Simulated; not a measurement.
Geometry optimisation: input, command and trajectory.

```yaml
crystal:
  lattice:
    - [2.188032998, -5.219814286, 0.0]
    - [2.188032998, 5.219814286, 0.0]
    - [0.0, 0.0, 3.7889147739]
  atoms:
    - { symbol: Ca, position: [0.6401504828, 0.3598495172, 0.25] }
    - { symbol: Ca, position: [0.3598495172, 0.6401504828, 0.75] }
    - { symbol: Si, position: [0.9304035501, 0.0695964499, 0.25] }
    - { symbol: Si, position: [0.0695964499, 0.9304035501, 0.75] }
basis:
  ecutwfc: 420
kpoints:
  mp_grid: { grid: [10, 10, 12] }
hamiltonian:
  xc: pbesol
scf:
  occupations: { method: gaussian, width: 0.1 }
output:
  forces: true
  stress: true
  eigenvalues: true
relax:
  adjacent_minimum: "off"
  f_tol: 0.01
  max_steps: 30
  cell: { stress_tol: 0.1, fix: [volume] }
```

```bash
dft run input.yaml --threads 1 --pin off --max-ram 2560MiB --backend cpu --events-out ev --progress --plain --runs-dir out
```

These are results of an electronic-structure code, DFT PBEsol, scalar-relativistic, plane waves, PAW, not measurements.

The volume is held at 0.94 times that of the relaxed cell.

Of 4 frames 3 are shown, positions in Å and forces in eV/Å; the SCF threshold varies from step to step. Steps run on the plane waves of an earlier cell, with a Pulay correction in the pressure. The basis is chosen afresh for the last frame, the zero of the energies, and at times for earlier ones too; energy and pressure can step there, also at an unchanged geometry. Where two frames share a geometry here, they differ by under 2 meV/atom and 0.3 GPa.

```xyz
4
Lattice="2.1880 -5.2198 0.0000 2.1880 5.2198 0.0000 0.0000 0.0000 3.7889" Properties=species:S:1:pos:R:3:forces:R:3 pbc="T T T" step=1 free_energy_over_end_meV_per_atom=0.21 pressure_GPa=4.06
Ca    2.1880   -1.4631    0.9472    0.0000   -0.0440    0.0000
Ca    2.1880    1.4631    2.8417    0.0000    0.0440    0.0000
Si    2.1880   -4.4933    0.9472    0.0000    0.0875    0.0000
Si    2.1880    4.4933    2.8417    0.0000   -0.0875    0.0000
4
Lattice="2.1837 -5.2181 0.0000 2.1837 5.2181 0.0000 0.0000 0.0000 3.7976" Properties=species:S:1:pos:R:3:forces:R:3 pbc="T T T" step=2 free_energy_over_end_meV_per_atom=0.09 pressure_GPa=3.94
Ca    2.1837   -1.4748    0.9494    0.0000    0.0462    0.0000
Ca    2.1837    1.4748    2.8482    0.0000   -0.0462    0.0000
Si    2.1837   -4.4894    0.9494    0.0000    0.0141    0.0000
Si    2.1837    4.4894    2.8482    0.0000   -0.0141    0.0000
4
Lattice="2.1845 -5.2182 0.0000 2.1845 5.2182 0.0000 0.0000 0.0000 3.7961" Properties=species:S:1:pos:R:3:forces:R:3 pbc="T T T" step=4 free_energy_over_end_meV_per_atom=0.00 pressure_GPa=3.97
Ca    2.1845   -1.4682    0.9490    0.0000    0.0030    0.0000
Ca    2.1845    1.4682    2.8471    0.0000   -0.0030    0.0000
Si    2.1845   -4.4879    0.9490    0.0000    0.0065    0.0000
Si    2.1845    4.4879    2.8471    0.0000   -0.0065    0.0000
```

Time: 81 s on 1 thread of Arm Neoverse V1 (shared host), peak memory 0.56 GiB.